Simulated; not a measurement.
The system is HfPd.

```
Hf Pd
1.0
     3.30558    0.00000    0.00000
     0.00000    3.30558    0.00000
     0.00000    0.00000    3.30558
Hf Pd
1 1
Direct
  0.00000 0.00000 0.00000
  0.50000 0.50000 0.50000
```

The cell comes from a database or a generator and needn't be the stable form of this composition.

- Program: an electronic-structure code
- Task: relaxation of cell and atoms
- Functional: PBEsol0
- Potentials or basis: built-in PAW
- Cutoff: 420 eV (not typed: the program's choice for these potentials)
- k mesh: 4 × 4 × 4
- Occupations: fermi-dirac, width 0.05 eV
- Spin: no spin polarisation

At the start: volume 18.06 Å³/atom.

Question: Where does the relaxation end?

Answer: It ends after 4 steps and the volume is 17.56 Å³/atom (-2.8 %); space group Pm-3m (No. 221, to 0.05 Å).

The path:
| step | energy change (eV) | largest force (eV/Å) | volume (Å³) |
| --- | --- | --- | --- |
| 1 | 0.0000 | 0.0000 | 36.12 |
| 2 | -0.0152 | 0.0000 | 35.25 |
| 3 | -0.0155 | 0.0000 | 35.13 |
| 4 | -0.0145 | 0.0000 | 35.13 |

Final structure:
```
Hf Pd
1.0
     3.27499    0.00000    0.00000
     0.00000    3.27499    0.00000
     0.00000    0.00000    3.27499
Hf Pd
1 1
Direct
  0.00000 0.00000 0.00000
  0.50000 0.50000 0.50000
```

Caveat: the k mesh is coarse (spacing up to 0.48 Å⁻¹), so the values aren't converged, least of all with exact exchange; the plane-wave basis is chosen anew once the cell has moved, so the energies of steps on either side of that aren't comparable; the PAW data sets come from PBE, with cores solved anew for the run's functional, which leaves a small shift of forces and pressure.

The PBEsol0 cell relaxation behind this (2 atoms in its input) needed 2.7 min of wall time on 2 threads of AMD EPYC 7571, with a peak memory of 0.85 GiB. The command was `dft run input.yaml --threads 2 --pin off --max-ram 5632MiB --backend cpu --events-out ev --progress --plain --runs-dir out`. The host was shared, so the time is rough. The program was a development build.
